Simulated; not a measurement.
Method: DFT r2SCAN, scalar-relativistic, plane waves, PAW. All cells share a 500 eV cutoff and Γ-centred k meshes spaced at most 0.3 Å⁻¹ (0.19 for metals, 2π included).

Temperature and zero-point effects are left out. Larger cells and other orderings weren't all tried, so the list isn't exhaustive. For metals, differences of a few meV/atom aren't resolved. Spin–orbit coupling is left out. No run is spin-polarised.

14 distinct structures were compared, and 2 of them are shown here.

Q: Which of these relaxed structures of Re is the lowest in energy?
A. Space group Fmmm (No. 69), orthorhombic, a = 2.945 Å, b = 4.424 Å, c = 9.694 Å. Re has 7 Re at 2.59–2.72 Å and 4 Re at 2.94–3.07 Å.
B. Space group P6_3/mmc (No. 194), hexagonal, a = 2.758 Å, c = 4.461 Å. Re has 12 Re at 2.74–2.76 Å.

A: B. The P6_3/mmc (No. 194) one; the other lies 706 meV/atom higher.

Time and hardware: 22 of the runs behind this (r2SCAN cell relaxation) took 18 s to 9.4 min of wall time each (median 69 s), on 1 to 4 threads of Arm Neoverse N1 or Arm Neoverse V2 (where recorded). Some hosts were shared, so the times are rough. The program was a development build.
